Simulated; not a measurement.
From input file to script: GaP, space group P6_3mc.

```yaml
crystal:
  lattice:
    a: 3.841719
    b: 3.841719
    c: 6.332933
    alpha: 90.0
    beta: 90.0
    gamma: 120.0
  atoms:
    - { symbol: Ga, position: [0.6666666666666666, 0.3333333333333333, 0.500054] }
    - { symbol: Ga, position: [0.3333333333333333, 0.6666666666666666, 5.4e-05] }
    - { symbol: P, position: [0.6666666666666666, 0.3333333333333333, 0.873946] }
    - { symbol: P, position: [0.3333333333333333, 0.6666666666666666, 0.373946] }
kpoints:
  mp_grid:
    grid: [6, 6, 4]
hamiltonian:
  xc: pbesol
  pseudopotentials:
    kind: paw
scf:
  occupations:
    method: fixed
dielectric: {}
```

Script `eps_gap.py`:
```python
# -*- coding: utf-8 -*-
import logging
import sys
import warnings

import dft as az
import numpy as np

logging.basicConfig(stream=sys.stdout, format='%(levelname)s:%(name)s:%(message)s')
log = logging.getLogger('gap')
log.setLevel(logging.INFO)

warnings.simplefilter('ignore', az.DeckWarning)

gap = (
    az.Lattice.from_parameters(3.841719, 3.841719, 6.332933, alpha=90.0, beta=90.0, gamma=120.0)
    .atom('Ga', [2 / 3, 1 / 3, 0.500054])
    .atom('Ga', [1 / 3, 2 / 3, 5.4e-05])
    .atom('P', [2 / 3, 1 / 3, 0.873946])
    .atom('P', [1 / 3, 2 / 3, 0.373946])
)

setup = (
    gap.calculation()
    .kpoints(6, 6, 4)
    .pseudopotentials('paw')
    .functional(az.Functional.PBESOL)
    .occupations('fixed')
    .dielectric()
)
outcome = setup.run(threads=1, pin='off')
response = outcome.dielectric
eps = np.asarray(response.eps_inf)

log.info('eps_inf')
print(np.round(eps, 3) + 0.0)
for index, (site, z) in enumerate(zip(outcome.lattice.sites, response.zstar_e)):
    print('Born charge tensor of', site.symbol, index)
    print(np.round(z, 3) + 0.0)
log.info(f'charge neutrality missed by {response.zstar_sum_residual_pre_e:.4f} e before the sum rule')
```

```console
$ python eps_gap.py
INFO:gap:eps_inf
[[10.279  0.     0.   ]
 [ 0.    10.279  0.   ]
 [ 0.     0.    10.703]]
Born charge tensor of Ga 0
[[2.005 0.    0.   ]
 [0.    2.005 0.   ]
 [0.    0.    2.177]]
Born charge tensor of Ga 1
[[2.005 0.    0.   ]
 [0.    2.005 0.   ]
 [0.    0.    2.177]]
Born charge tensor of P 2
[[-2.005  0.     0.   ]
 [ 0.    -2.005  0.   ]
 [ 0.     0.    -2.177]]
Born charge tensor of P 3
[[-2.005  0.     0.   ]
 [ 0.    -2.005  0.   ]
 [ 0.     0.    -2.177]]
INFO:gap:charge neutrality missed by 0.0018 e before the sum rule
```

Caveats:
- Semilocal gaps usually lie well under measured ones.
- The Fermi level of a run with fixed occupations marks the highest occupied state on its mesh, not mid-gap.
- Averages over directions belong to no single polarisation, least of all in layered crystals.
- This cell is a computed structure, which may not be the phase found in nature.
- Gaps and levels are Kohn-Sham values on a finite set of k-points, without spin-orbit coupling.
- This is the electronic (clamped-ion) response; a semilocal gap that is too small tends to raise it. The typed mesh is that of the SCF; the response is solved on denser meshes that the run picks.
- Wall time of the script: 7.7 min on 1 thread of Arm Neoverse N1, on a shared host, peak memory 1.5 GiB.

(Lines on the test bed's own set-up are left out of the output.)
